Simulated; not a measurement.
# Trial structures of ScAl₂: starts and ends

All numbers below come from DFT PBE, scalar-relativistic, plane waves, PAW. All cells share a 420 eV cutoff and Γ-centred k meshes spaced at most about 0.3 Å⁻¹ (about 0.25 or finer for metals, 2π included). Collinear spin in cells that started with moments and kept them past the coarse steps, no spin elsewhere.

Each guess was relaxed in cell and atoms at zero pressure, within the symmetry of its start. Temperature and zero-point effects are left out. Coordination counts all near atoms (those within 1.25 times the shortest distance at each site; a plus sign parts nearer from farther groups; a slash parts the counts of unlike sites).

```tsv
guess	made from	start group	V start (Å³/atom)	end group	V end (Å³/atom)	coordination at the end	gap on mesh (eV)	largest moment (μB)	E over the lowest end (meV/atom)
1	random cell	Pnnn	19.9	?	?	?	?	?	?
2	random cell	P-3m1	16.0	P-3m1	19.3	Sc 12, Al 12	0	-	408
3	random cell	Fmmm	20.3	I4/mmm	18.6	Sc 12+2, Al 12	0	-	229
4	random cell	P4mm	17.1	P4/mmm	22.5	Sc 10, Al 4+6/9+1	0	0.4	614
5	a Materials Project cell	Fd-3m	18.0	Fd-3m (cubic Laves (C15))	18.2	Sc 16, Al 6+6	0	-	0
```

Guess 1 as it starts:

```
CELL_PARAMETERS angstrom
3.34218 0.00000 0.00000
0.00000 5.27726 0.00000
0.00000 0.00000 6.76707
ATOMIC_POSITIONS crystal
Sc 0.50000 0.50000 0.50000
Sc 0.00000 0.00000 0.00000
Al 0.25000 0.25000 0.25000
Al 0.25000 0.75000 0.75000
Al 0.75000 0.25000 0.75000
Al 0.75000 0.75000 0.25000
```

Q: Predict the end of this guess and its energy over the lowest end.

A: It ends in space group Pnnn (No. 48), with a = 3.159 Å, b = 4.218 Å, c = 10.257 Å, 22.8 Å³/atom and no gap, with moments up to 0.4 μB. It lies 0.74 eV/atom over the lowest end, above guess 4 and so the highest of the set. Counting all near atoms, this end has Sc 6, Al 8 and the lowest (guess 5) has Sc 16, Al 6+6.

```cif
data_structure
_symmetry_space_group_name_H-M 'P 1'
_symmetry_Int_Tables_number 1
_cell_length_a 3.1589
_cell_length_b 4.2183
_cell_length_c 10.2569
_cell_angle_alpha 90.000
_cell_angle_beta 90.000
_cell_angle_gamma 90.000
_cell_volume 136.67
loop_
_atom_site_label
_atom_site_type_symbol
_atom_site_fract_x
_atom_site_fract_y
_atom_site_fract_z
_atom_site_occupancy
Sc1 Sc 0.50000 0.50000 0.50000 1
Sc2 Sc 0.00000 0.00000 0.00000 1
Al1 Al 0.25000 0.25000 0.25000 1
Al2 Al 0.25000 0.75000 0.75000 1
Al3 Al 0.75000 0.25000 0.75000 1
Al4 Al 0.75000 0.75000 0.25000 1
```

The zero of energy is the elements' standard structures at the same level; no fitted shifts are applied.

Q: Is the lowest end bound against the elements?

A: Yes: its formation energy is −0.48 eV/atom. It lies below the elements, which doesn't yet make it stable against other compounds or structures.

The magnetic state reached may not be the lowest. With atoms moved at random, Fd-3m came back. Other cells relaxed within their symmetry can be saddle points; a later kick test found a lower structure for ScAl2 P-3m1.

Some types were kept out of the candidates beforehand, so the set may lack a known form.

Run times: 5 of the runs behind this (PBE cell relaxation; inputs of 3 to 6 atoms) took 14 s to 2.4 min of wall time each (median 74 s), on one thread of Intel Xeon 6975P-C (Granite Rapids). Launch command: `dft run input.yaml --threads 1 --pin off --max-ram 2560MiB --backend cpu --events-out ev --progress --plain --runs-dir out`. The hosts were shared, so the times are rough. The program was a development build.
